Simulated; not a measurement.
## KTiS2 under changes of volume

One of the cells (21.192 Å³/atom); the others are scaled copies at fixed shape and fractional positions:

```
Ti K S
1.0
     1.83128    1.05729    7.29687
    -1.83128    1.05729    7.29687
     0.00000   -2.11458    7.29687
Ti K S
1 1 2
Direct
  0.00000 0.00000 0.00000
  0.50000 0.50000 0.50000
  0.27053 0.27053 0.27053
  0.72947 0.72947 0.72947
```

The cell comes from a database or a generator and needn't be the stable form of this composition.

```yaml
Program: an electronic-structure code
Functional: PBE
Potentials_or_basis: built-in PAW
Cutoff: "420 eV (not typed: the program's choice for these potentials)"
k_mesh: 9 × 9 × 9
Occupations: fermi-dirac, width 0.05 eV
Spin: no spin polarisation
```

```tsv
volume (Å³/atom)	energy over the lowest point (meV/atom)	pressure (GPa)	largest force (eV/Å)
19.921	9.54	3.5	0.432
20.344	2.69	1.8	0.287
20.768	0.00	0.3	0.152
21.192	1.06	-1.0	0.028
21.616	5.48	-2.2	0.088
22.040	?	?	?
22.464	23.09	-4.3	0.295
```

Question: What does the run at 22.040 Å³/atom give?

Answer: Energy over the lowest point 12.93 meV/atom; pressure -3.3 GPa; largest force 0.195 eV/Å.

Worked out: A Birch-Murnaghan fit of order 3 (a polynomial in V^(-2/3)) to the other rows has its minimum at 20.85 Å³/atom with B0 = V·E''(V) = 68 GPa and B' = 4.3 at fixed shape and positions, which overstates the stiffness. It gives 12.93 meV/atom at 22.040 Å³/atom, against the run's 12.93, and -dE/dV = -3.3 GPa, against -3.3.

Energies are extrapolated to zero smearing.

Run times: 7 timed runs behind this (PBE single point; inputs of 4 atoms) needed 5.4 to 8.2 s of wall time each (median 5.5 s), on 2 threads of Intel Xeon at 2.7 GHz. Launch command: `dft run input.yaml --threads 2 --pin off --max-ram 5120MiB --backend cpu --events-out ev --progress --plain --runs-dir out`. The hosts were shared, and the program was a development build.
